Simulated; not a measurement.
## Structure search for ZrSe₃

The calculation used DFT PBE, scalar-relativistic, plane waves, PAW. Settings: cutoff 420 eV, Γ-centred meshes spaced at most about 0.3 Å⁻¹, and about 0.25 Å⁻¹ or finer for metals (2π included), Gaussian smearing. No spin polarisation.

Formation energies are uncorrected and refer to the elements' standard structures at the same level.

All energies are static (0 K, no zero-point motion). Only the structures computed here compete, so a lower one can exist. For metals, differences of a few meV/atom aren't resolved. Weakly bound directions are ill-defined at this level, which has no dispersion term (P2_1/m), and this can change margins and order among such cells. Kohn–Sham gaps at this level usually fall short of measured ones. The reference form of Se is held partly by dispersion forces, which this level lacks.

Invented guesses and database cells were relaxed alike, and ends that match in structure were merged. ΔE counts from the first row. Coordination counts Se atoms around Zr (those within 1.25 times the shortest such distance or 1.15 times the sum of covalent radii; a plus sign parts nearer from farther groups). The ends were matched against large subsets of the Crystallography Open Database and the Materials Project, so a missing match doesn't prove that a structure is unreported.

```tsv
#	reached from	type and space group	atoms	Å³/atom	coordination	ΔE (meV/atom)	gap on mesh (eV)	in databases
1	a cell as deposited in COD	P2_1/m (No. 11)	8	26.5	Zr 8	0	0.45	COD
2	A15 type (Pm-3n)	Pm-3n (No. 223)	8	19.7	Zr 12	389	0.00	no match
3	random cell	P-6m2 (No. 187)	4	32.3	Zr 6	400	0.00	no match
4	random cell	Cmmm (No. 65)	4	33.7	Zr 6	485	0.00	no match
5	AlF3 type (R-3c), changed on relaxing	R-3m (No. 166)	4	34.1	Zr 6	514	0.00	no match
6	ReO3 type (Pm-3m)	ReO3, Pm-3m (No. 221)	4	35.9	Zr 6	547	0.00	no match
7	TiAl3 (D0_22) type (I4/mmm)	I4/mmm (No. 139)	4	20.1	Zr 12	737	0.00	no match
8	random cell	Im-3m (No. 229)	4	22.3	Zr 6	738	0.00	no match
9	random cell	BiF3 (D0_3), Fm-3m (No. 225)	4	20.1	Zr 8+6	760	0.00	no match
```

The lowest: Space group P2_1/m (No. 11), monoclinic, a = 5.484 Å, b = 3.780 Å, c = 10.286 Å, β = 97.1°. Zr has 8 Se at 2.75–2.91 Å; Se on its first site has 1 Se at 2.37 Å and 2 Zr at 2.76 Å; Se on its second site is surrounded by 1 Se at 2.37 Å and 2 Zr at 2.76 Å; Se on its third site is surrounded by 4 Zr at 2.75–2.91 Å. Its energy over the elements is −1.071 eV/atom. It is a structure that the Crystallography Open Database (COD) lists.

```
Zr Se
1.0
     5.48421    0.00000    0.00000
     0.00000    3.77992    0.00000
    -1.26351    0.00000   10.20769
Zr Se
2 6
Direct
  0.28345 0.25000 0.64525
  0.71655 0.75000 0.35475
  0.10387 0.75000 0.80497
  0.89613 0.25000 0.19503
  0.53685 0.75000 0.80489
  0.46315 0.25000 0.19511
  0.23835 0.75000 0.44956
  0.76165 0.25000 0.55044
```

The second: Space group Pm-3n (No. 223), cubic, a = 5.404 Å. Around Zr lie 12 Se at 3.02 Å; Se is surrounded by 2 Se at 2.70 Å, 4 Zr at 3.02 Å and 8 Se at 3.31 Å. Counting Se atoms around Zr, the first has Zr 8 and the second has Zr 12. The first holds Se–Se pairs (shortest 2.37 Å); in the second the shortest Se–Se distance is 2.70 Å, near bonding range too. Cells relaxed within their symmetry can be saddle points. Some types were kept out of the candidates beforehand, so the set may lack a known form.

The monoclinic ground state is best read as Zr⁴⁺(Se₂)²⁻Se²⁻. The Se–Se contact of 2.37 Å is a normal single bond, while the third Se site, bound only to Zr, is a selenide. Pairing pushes the Se–Se σ* level above the filled valence states, so zirconium reaches its d⁰ configuration and a gap opens between mainly Se 4p and Zr 4d states.

Three separate selenide ions would demand more electrons than zirconium's four valence electrons can supply. The ReO₃-type cell, which has no anion pairs, therefore keeps holes in its Se p band, consistent with its zero gap and its energy of 547 meV/atom. In the A15-type cell, the stretched contacts of 2.70 Å suggest only partial Se–Se bonding, which probably doesn't compensate for the lost pairs. Coordination number alone doesn't explain the order, since twelvefold cells lie at both 389 and 737 meV/atom. The negative formation energy shows stability against the elements, but not against decomposition into ZrSe₂ and Se.
